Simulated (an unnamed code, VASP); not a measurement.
# Two plane-wave programs on GaSe

INCAR

```
SYSTEM = GaSe
ALGO     = Normal         ! electronic algorithm
EDIFF    = 1E-7           ! SCF threshold, eV
ENCUT    = 520            ! plane-wave cutoff, eV
GGA      = PE             ! functional
ISIF     = 2              ! what is computed and relaxed
ISMEAR   = -1             ! smearing method
LASPH    = .TRUE.         ! aspherical terms in the spheres
LCHARG   = .FALSE.        ! write CHGCAR
LREAL    = .FALSE.        ! projectors in reciprocal space
LWAVE    = .FALSE.        ! write WAVECAR
NBANDS   = 27             ! bands
NELM     = 100            ! most SCF steps
PREC     = Accurate       ! precision mode
SIGMA    = 0.05           ! smearing width, eV
```

The input KPOINTS:

```
k-points
0
G
  8 8 8
  0 0 0
```

POSCAR

```
GaSe
1.0
    1.8995879159      1.0967275946      8.7623473200
   -1.8995879159      1.0967275946      8.7623473200
    0.0000000000     -2.1934551892      8.7623473200
Se Ga
2 2
Direct
    0.5759746700      0.5759746700      0.5759746700
    0.7576723700      0.7576723700      0.7576723700
    0.9535395200      0.9535395200      0.9535395200
    0.0468134400      0.0468134400      0.0468134400
```

Contents of input.yaml:

```yaml
crystal:
  lattice:
    - [1.8995879159, 1.0967275946, 8.76234732]
    - [-1.8995879159, 1.0967275946, 8.76234732]
    - [0.0, -2.1934551892, 8.76234732]
  atoms:
    - { symbol: Se, position: [0.57597467, 0.57597467, 0.57597467] }
    - { symbol: Se, position: [0.75767237, 0.75767237, 0.75767237] }
    - { symbol: Ga, position: [0.95353952, 0.95353952, 0.95353952] }
    - { symbol: Ga, position: [0.04681344, 0.04681344, 0.04681344] }
hamiltonian:
  xc: pbe
  pseudopotentials: { kind: paw }
kpoints:
  mp_grid: { grid: [8, 8, 8] }
scf:
  occupations: { method: fermi_dirac, width: 0.05 }
output:
  forces: true
  stress: true
  eigenvalues: true
```

Change from the starting cell: volume scaled by 1.02.

Alike in both runs: task single point; functional PBE; k mesh 8 × 8 × 8; occupations fermi-dirac, width 0.05 eV; no spin polarisation.

```csv
,VASP,unnamed code
version,VASP 6.6.1,unnamed code
potentials or method,"VASP PAW PBE potentials, release 64 (Se, Ga_d)",unnamed-code PAW
plane-wave cutoff (eV),520,420
valence electrons in the cell,38,58
```

The unnamed code gave:

* gap on the k mesh at the Fermi level (eV): 1.26
* least direct gap on the mesh (eV): 1.26
* pressure (GPa): 0.8
* largest component of the traceless stress (GPa): 0.09
* rms of the force components (eV/Å): 0.050

What did VASP give for the same quantities?

gap on the k mesh at the Fermi level (eV): 1.24; least direct gap on the mesh (eV): 1.24; pressure (GPa): 0.9; largest component of the traceless stress (GPa): 0.08; rms of the force components (eV/Å): 0.063.

Atom by atom the forces differ by 0.013 eV/Å (rms over components). With one functional, cell and mesh, what is left measures potentials, basis and numerics. The two sets of potentials don't hold the same shells in valence.

A k mesh can miss the band edges.

How long it took:

- unnamed code: 9.8 s of wall time on 2 threads of an Intel Xeon at 2.7 GHz, started by `dft run input.yaml --threads 2 --pin off --max-ram 5120MiB --backend cpu --events-out ev --progress --plain --runs-dir out`.

Each run was timed once on a shared host, so it is rough. A time includes anything else that the run computed. The unnamed code was a development build. These times show the scale of the cost.
